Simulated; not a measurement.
A calculation with the unnamed code. Plane-wave DFT: an element X is put into a periodic supercell of the crystal below and the atoms relax. X is one of the candidates, and is told by the neutral defect's formation energy over the elements (uncorrected), its moments where the run had spin, and its relaxed neighbours, eight at most.

```
cell
1.0
     4.9977    0.0000    0.0000
    -2.4989    4.3281    0.0000
     0.0000    0.0000    3.4902
La Hg
1 2
Direct
  0.0000 0.0000 0.0000
  0.3333 0.6667 0.5000
  0.6667 0.3333 0.5000
```

host atoms in supercell: 27
functional: PBEsol
wave cutoff: 420 eV
k mesh: 3, 3, 2
k shift: 0, 0, 0.5 mesh steps
gaussian smearing: 0.05 eV
start displacement: 0.05 angstrom
electrons started on: no chosen atoms
candidate elements: H, Li, Cl, Sc, Sr, Bi
found formation energy: 0.099 eV
found largest move from host sites: 1.481 angstrom

```json
{"supercell vector": "A", "supercell times a (host cell vectors)": "1", "supercell times b (host cell vectors)": "2", "supercell times c (host cell vectors)": "0"}
{"supercell vector": "B", "supercell times a (host cell vectors)": "-2", "supercell times b (host cell vectors)": "-1", "supercell times c (host cell vectors)": "0"}
{"supercell vector": "C", "supercell times a (host cell vectors)": "0", "supercell times b (host cell vectors)": "0", "supercell times c (host cell vectors)": "3"}
```

| change element | change kind | change place a (host cell vectors) | change place b (host cell vectors) | change place c (host cell vectors) |
| --- | --- | --- | --- | --- |
| X | interstitial | 0 | 0.5 | 0 |

| found neighbour element | found neighbour distance (angstrom) |
| --- | --- |
| Hg | 2.004 |
| Hg | 2.006 |
| La | 2.693 |
| La | 2.746 |
| La | 2.747 |

Q: Which element is X?

A: H.

Caveats: one random start near the defect, so other minima are possible; the supercell is small.

Wall-clock times: PBEsol single point (27 atoms), 4.7 s; PBEsol cell relaxation (3 atoms), 5.4 s; PBEsol relaxation (28 atoms), 4.2 min. They ran on 8 threads of Intel Xeon 6975P-C (Granite Rapids). Launch command: `dft run input.yaml --threads 8 --pin off --max-ram 14336MiB --backend cpu --events-out ev --progress --plain --runs-dir out`. This isn't a like-for-like benchmark. The machines were shared, and the program was a development build.
